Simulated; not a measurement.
## EuGe2 under changes of volume

One of the cells (23.526 Å³/atom); the others are scaled copies at fixed shape and fractional positions:

```
Eu Ge
1.0
     4.35825    0.00000    0.00000
    -2.17913    3.77436    0.00000
     0.00000    0.00000    4.29063
Eu Ge
1 2
Direct
  0.00000 0.00000 0.00000
  0.33333 0.66667 0.48427
  0.66667 0.33333 0.51573
```

The cell comes from a database or a generator and needn't be the stable form of this composition.

- Program: an electronic-structure code
- Functional: PBE
- Potentials or basis: built-in PAW
- Cutoff: 420 eV (not typed: the program's choice for these potentials)
- k mesh: 7 × 7 × 6
- Occupations: fermi-dirac, width 0.05 eV
- Spin: collinear spin, ferromagnetic start
- Starting moments: [7.0, 0.0, 0.0] μB

| volume (Å³/atom) | energy over the lowest point (meV/atom) | pressure (GPa) | largest force (eV/Å) |
| --- | --- | --- | --- |
| 22.115 | 20.60 | 4.2 | 0.032 |
| 22.585 | 10.34 | 2.9 | 0.022 |
| 23.056 | 3.75 | 1.7 | 0.012 |
| 23.526 | ? | ? | ? |
| 23.997 | 0.00 | -0.3 | 0.006 |
| 24.467 | 2.16 | -1.1 | 0.015 |
| 24.938 | 6.64 | -1.9 | 0.024 |

Q: What does the run at 23.526 Å³/atom give?

A: Energy over the lowest point 0.43 meV/atom; pressure 0.7 GPa; largest force 0.003 eV/Å.

Worked out: A Birch-Murnaghan fit of order 3 (a polynomial in V^(-2/3)) to the other rows has its minimum at 23.83 Å³/atom with B0 = V·E''(V) = 46 GPa and B' = 4.9 at fixed shape and positions, which overstates the stiffness. It gives 0.42 meV/atom at 23.526 Å³/atom, against the run's 0.43, and -dE/dV = 0.6 GPa, against 0.7.

Energies are extrapolated to zero smearing.

Caveats: without U or exact exchange the f levels are misplaced, which can close gaps and shift moments and volumes.

Cost: 7 timed runs behind this (PBE single point; inputs of 3 atoms) took 9.8 to 12 s of wall time each (median 10 s), on 2 threads of Arm Neoverse V1. Launch command: `dft run input.yaml --threads 2 --pin off --max-ram 5120MiB --backend cpu --events-out ev --progress --plain --runs-dir out`. The hosts were shared with other jobs. The program was a development build.
